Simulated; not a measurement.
This script drives the DFT code, driven from Python.

Input file `POSCAR`:
```text
SnS2
1.0
   3.67584688    0.00000000    0.00000000
  -1.83792344    3.18337678    0.00000000
   0.00000000    0.00000000   12.33894862
Sn S
2 4
Direct
   0.33333333    0.66666667    0.62501007
   0.66666667    0.33333333    0.12501007
   0.66666667    0.33333333    0.74340412
   0.33333333    0.66666667    0.24340412
   0.00000000    0.00000000    0.00658781
   0.00000000    0.00000000    0.50658781
```

The script, `sns2.py`:
```python
# -*- coding: utf-8 -*-
"""Functional comparison for SnS2 (totals differ with the potentials too)."""

import csv
import warnings

import dft as az
from ase.io import read

warnings.simplefilter("ignore", az.DeckWarning)

atoms = read("POSCAR", format="vasp")
structure = az.Crystal.from_ase(atoms)

job = (
    structure.calculation()
    .scf(tolerance=1e-09)
    .occupations("fixed")
    .pseudopotentials("paw")
    .kpoints(mesh=(6, 6, 2))
    .stress()
    .band_table()
)

rows = []
for value in ["blyp", "lda", "pbesol"]:
    rep = job.functional(value).run().report
    rows.append((value, rep["free_energy_ev"] / len(rep["lattice"]["sites"]), rep["n_iterations"], sum(rep["stress_gpa"][i][i] for i in range(3)) / 3, rep["gap_by_band_count_ev"], rep["n_kpoints"]))

with open("xc.csv", "w", newline="") as handle:
    writer = csv.writer(handle)
    writer.writerow(["functional", "F/atom (eV)", "iterations", "P (GPa)", "gap by band count (eV)", "k-points"])
    writer.writerows([round(v, 5) if isinstance(v, float) else v for v in row] for row in rows)
print(open("xc.csv").read())
```

It is started by `python sns2.py`. How long does it take on 1 thread of Arm Neoverse V2 (shared host), and how much memory does it need?

It took about 16 s, with a peak of 0.46 GiB, for 3 runs of the engine.

```console
$ python sns2.py
functional,F/atom (eV),iterations,P (GPa),gap by band count (eV),k-points
blyp,-2618.21389,9,6.18985,1.38976,14
lda,-2539.9168,9,-2.22797,1.22855,14
pbesol,-2573.6073,9,-0.54055,1.3356,14
```

From lowest to highest: LDA (-2.2 GPa), PBEsol (-0.5 GPa) and BLYP (6.2 GPa). At a fixed cell a lower pressure usually means a smaller equilibrium volume, so LDA prefers the smallest cell and BLYP the largest. Gaps by band count in the reports: BLYP 1.39 eV, LDA 1.23 eV and PBEsol 1.34 eV (Kohn-Sham values on this mesh, as a rule under measured gaps).

Notes:
- Semilocal gaps usually lie well under measured ones.
- The program warned that this SCF threshold is loose for forces or stresses.
- Pressure is positive in compression.
- This cell is a computed structure, which may not be the phase found in nature.
- Gaps and levels are Kohn-Sham values on a finite set of k-points, without spin-orbit coupling.
- Total energies of different functionals can't be compared; pressures, moments and gaps at this one structure can.
- The script silences the warnings on its input, which a real study should read.
